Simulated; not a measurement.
Set up this calculation, as the native input.

```
Task                : single point
Functional          : PBEsol
Potentials or basis : built-in PAW
Cutoff              : 420 eV (not typed: the program's choice for these potentials)
k mesh              : 5 × 5 × 5
Occupations         : fermi-dirac, width 0.05 eV
Spin                : collinear spin, ferromagnetic start
Starting moments    : [0.0, 0.0, 0.0, 0.0, 2.5, 2.5, 2.5, 2.5] μB
Fixed moment        : 10 μB
```

The system is CoGe.

```
CELL_PARAMETERS angstrom
4.57947 0.00000 0.00000
0.00000 4.57947 0.00000
0.00000 0.00000 4.57947
ATOMIC_POSITIONS crystal
Ge 0.16019 0.33981 0.66019
Ge 0.33981 0.66019 0.16019
Ge 0.66019 0.16019 0.33981
Ge 0.83981 0.83981 0.83981
Co 0.86317 0.63683 0.36317
Co 0.63683 0.36317 0.86317
Co 0.36317 0.86317 0.63683
Co 0.13683 0.13683 0.13683
```

The cell is a database's computed one.

The input as run:

input.yaml

```yaml
crystal:
  lattice:
    - [4.57947466, 0.0, 0.0]
    - [0.0, 4.57947466, 0.0]
    - [0.0, 0.0, 4.57947466]
  atoms:
    - { symbol: Ge, position: [0.16019179, 0.33980821, 0.66019179] }
    - { symbol: Ge, position: [0.33980821, 0.66019179, 0.16019179] }
    - { symbol: Ge, position: [0.66019179, 0.16019179, 0.33980821] }
    - { symbol: Ge, position: [0.83980821, 0.83980821, 0.83980821] }
    - { symbol: Co, position: [0.86316938, 0.63683062, 0.36316938], spin: 2.5 }
    - { symbol: Co, position: [0.63683062, 0.36316938, 0.86316938], spin: 2.5 }
    - { symbol: Co, position: [0.36316938, 0.86316938, 0.63683062], spin: 2.5 }
    - { symbol: Co, position: [0.13683062, 0.13683062, 0.13683062], spin: 2.5 }
hamiltonian:
  xc: pbesol
  pseudopotentials: { kind: paw }
magnetization:
  spin_polarized: true
  initial_magnetization: 10.0
  spin_locking: { lock_magnetization: hard }
kpoints:
  mp_grid: { grid: [5, 5, 5] }
scf:
  occupations: { method: fermi_dirac, width: 0.05 }
  lower_state_search: "off"
output:
  forces: true
  stress: true
  eigenvalues: true
  write_density: true
  write_potential: true
  elf: true
  volumetric_format: npy
```

Potentials or basis: built-in PAW.

Run with:

```console
$ dft run input.yaml --threads 4 --pin off --max-ram 11264MiB --backend cpu --events-out ev --progress --plain --runs-dir out
```

It gave:

```json
{"Pressure": "28.1 GPa", "Largest force": "0.670 eV/Å", "Net moment": "10.00 μB per cell", "Absolute moment": "10.01 μB per cell", "Site moments": "Ge +0.20; Co +2.05 μB"}
```

Caveat: the pressure on the cell as given is tens of GPa; the total moment is fixed, so each spin has its own Fermi level; the PAW data sets come from PBE, with cores solved anew for the run's functional, which leaves a small shift of forces and pressure; the thresholds are loose for stress.

It took 7.9 s on 4 threads of Arm Neoverse V2, with other jobs on the host, peak memory 0.53 GiB.
